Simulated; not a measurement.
Collinear states of Be5Fe

All numbers below come from DFT PBE, scalar-relativistic, plane waves, PAW.

```
Be Fe
1.0
     0.00000    2.91931    2.91931
     2.91931    0.00000    2.91931
     2.91931    2.91931    0.00000
Be Fe
5 1
Direct
  0.87576 0.87576 0.87576
  0.87576 0.87576 0.37273
  0.87576 0.37273 0.87576
  0.37273 0.87576 0.87576
  0.50000 0.50000 0.50000
  0.25000 0.25000 0.25000
```

* plane-wave cutoff: 420 eV
* Γ-centred k-mesh: 10×10×10
* occupation rule: Gaussian smearing, 0.1 eV
* list of starting moments (μB, in atom order): 0 0 0 0 0 4
* check for lower electronic states after the SCF: off

Each order was relaxed in cell and atoms. Site moments are spin moments in atom-centred spheres that scale with the neighbour distance. The states are those that the runs reached from these starts; a lower one can exist. No antiferromagnetic start is among these.

**Question.** Starts tried: no spin; ferromagnetic. Which state comes out lowest, and what are the moments?

**Answer.** The lowest state is ferromagnetic, reached from the start “ferromagnetic”, with site moments (μB) Fe +1.33.

```csv
start,ends,energy above lowest (meV/atom),site moments (μB),gap on mesh (eV),volume (Å³/atom)
no spin,non-magnetic,15.0,none over 0.05,metal,8.15
ferromagnetic,ferromagnetic,0.00,Fe +1.33,metal,8.24
```

Cost: 2 runs of about 1 core-minutes in all, on Arm Neoverse V2 (shared hosts).